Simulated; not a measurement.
# Two inputs for VPO5

This input was run with an electronic-structure code:

```yaml
crystal:
  lattice:
    - [6.0249940705, 0.0, 0.0]
    - [0.0, 6.0249940705, 0.0]
    - [0.0, 0.0, 4.3108496]
  atoms:
    - { symbol: V, position: [0.0, 0.5, 0.20779974] }
    - { symbol: V, position: [0.5, 0.0, 0.79220026] }
    - { symbol: P, position: [0.5, 0.5, 0.5] }
    - { symbol: P, position: [0.0, 0.0, 0.5] }
    - { symbol: O, position: [0.45035946, 0.30034549, 0.70629468] }
    - { symbol: O, position: [0.69965451, 0.45035946, 0.29370532] }
    - { symbol: O, position: [0.0, 0.5, 0.83736945] }
    - { symbol: O, position: [0.30034549, 0.54964054, 0.29370532] }
    - { symbol: O, position: [0.54964054, 0.69965451, 0.70629468] }
    - { symbol: O, position: [0.95035946, 0.80034549, 0.29370532] }
    - { symbol: O, position: [0.19965451, 0.95035946, 0.70629468] }
    - { symbol: O, position: [0.5, 0.0, 0.16263055] }
    - { symbol: O, position: [0.80034549, 0.04964054, 0.70629468] }
    - { symbol: O, position: [0.04964054, 0.19965451, 0.29370532] }
kpoints:
  mp_grid: { grid: [4, 4, 5] }
scf:
  occupations: { method: fermi_dirac, width: 0.02 }
  algorithm: direct_min
hamiltonian:
  xc: pbe
  pseudopotentials: { kind: paw }
output:
  forces: true
  stress: true
  populations: true
  efg:
    quadrupole_moments_barn: { V: -0.052, O: -0.02558 }
    contact_densities: true
```

```sh
dft run input.yaml --threads 1 --pin off --max-ram 2560MiB --backend cpu --events-out ev --progress --plain --runs-dir out
```

It converged. Of its output the block on the nuclei alone is shown, without the SCF iterations, energies, forces and stress (one atom of each set):

```
--- PAW observables at the nuclei: V_zz in 10²¹ V/m², potentials from the cell's mean, atoms counted from 1 ---
  atom   1  V  V_zz =    +0.824451   η = 0.0000   by run symmetry: allowed   C_q = -1.0366 MHz
            electrostatic potential = -2685.513470 V   contact ρ = 66016.815859 e/Å³
  atom   3  P  V_zz =    +0.994291   η = 0.0000   by run symmetry: allowed
            electrostatic potential = -1489.445156 V   contact ρ = 16006.364487 e/Å³
  atom   5  O  V_zz =   +10.078030   η = 0.1007   by run symmetry: allowed   C_q = -6.2335 MHz
            electrostatic potential = -620.946615 V   contact ρ = 2155.887204 e/Å³
  atom   7  O  V_zz =    +0.398700   η = 0.0000   by run symmetry: allowed   C_q = -0.2466 MHz
            electrostatic potential = -620.698686 V   contact ρ = 2162.150384 e/Å³
```

**Question.** Can these gradients be trusted, and how do they compare with a run on standard settings?

**Answer.** They agree with the standard run. Against the standard input the change is `scf.algorithm`: not typed → direct_min. A site carries the number of its first atom; V_zz in 10²¹ V/m².

```csv
site,atom,V_zz standard,η standard,V_zz here,η here
V,1,0.82,0.00,0.82,0.00
P,3,0.99,0.00,0.99,0.00
O5,5,10.08,0.10,10.08,0.10
O7,7,0.40,0.00,0.40,0.00
```

All printed values agree. Mixing, solver and start steer the path to self-consistency, not the state that is reached here. SCF iterations: 9 and 7.

On the reference run: At this cell the PBE pressure is 6 GPa, so with PBE the cell would grow if it were relaxed. The entry's cell may itself be off. The largest force is 0.7 eV/Å, so the atoms aren't at the calculated equilibrium and relaxing them would move these values.

Time and hardware: of two timed runs behind this (inputs of 14 atoms), the shorter took 22 s of wall time and the longer 68 s, on one thread of Arm Neoverse V1. The hosts were shared, and the program was a development build.
